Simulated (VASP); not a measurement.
Set up this calculation in VASP 6.6.1, as an ASE script.

| Quantity | Value |
| --- | --- |
| Task | single point |
| Functional | PBE |
| Potentials or basis | VASP PAW PBE potentials, release 54 (Bi_d, Se) |
| Cutoff | 520 eV |
| k mesh | 8 × 8 × 8 |
| Occupations | gaussian, width 0.02 eV |
| Spin | no spin polarisation |
| Further INCAR settings | ALGO = Normal; EDIFF = 1.00e-07; NBANDS = 18 |

BiSe:

```
CELL_PARAMETERS angstrom
0.00000 2.99500 2.99500
2.99500 0.00000 2.99500
2.99500 2.99500 0.00000
ATOMIC_POSITIONS crystal
Bi 0.00000 0.00000 0.00000
Se 0.50000 0.50000 0.50000
```

Measurements of this composition are mostly on another form, of space group No. 164.

The input as run:

run.py

```python
from ase import Atoms
from ase.calculators.vasp import Vasp
from ase.dft.bandgap import bandgap

atoms = Atoms(
    ['Bi', 'Se'],
    cell=[[0.0, 2.995, 2.995], [2.995, 0.0, 2.995], [2.995, 2.995, 0.0]],
    scaled_positions=[[0.0, 0.0, 0.0], [0.5, 0.5, 0.5]],
    pbc=True,
)
calc = Vasp(
    directory='calc',
    xc='pbe',
    pp='PBE',
    setups='recommended',
    pp_version='54',
    prec='Accurate',
    encut=520,
    ediff=1e-07,
    ismear=0,
    sigma=0.02,
    lreal=False,
    lasph=True,
    nelm=100,
    algo='Normal',
    isif=2,
    lwave=False,
    lcharg=True,
    lelf=True,
    lvhar=True,
    kpts=[8, 8, 8],
    gamma=True,
    nbands=18,
)
atoms.calc = calc

print('energy (eV):', atoms.get_potential_energy())
print('free energy (eV):', atoms.get_potential_energy(force_consistent=True))
print('forces (eV/A):')
print(atoms.get_forces())
print('stress (eV/A^3, Voigt):', atoms.get_stress())
print('Fermi level (eV):', calc.get_fermi_level())
gap, top, bottom = bandgap(calc)
print('band gap (eV):', gap, 'from (spin, k, band)', top, 'to', bottom)
```

Potentials or basis: VASP PAW PBE potentials, release 54 (Bi_d, Se).

The run is started by

```bash
$ python run.py
```

It gave:

```json
{"Pressure": "5.9 GPa", "Band gap on the k mesh": "none (metal or under the smearing width)"}
```

Caveat: spin-orbit coupling is left out, which moves the levels of the heavy elements.

It took 17 s on 1 thread of Intel(R) Xeon(R) Platinum 8559C (Emerald Rapids) (shared host), peak memory 0.18 GiB.
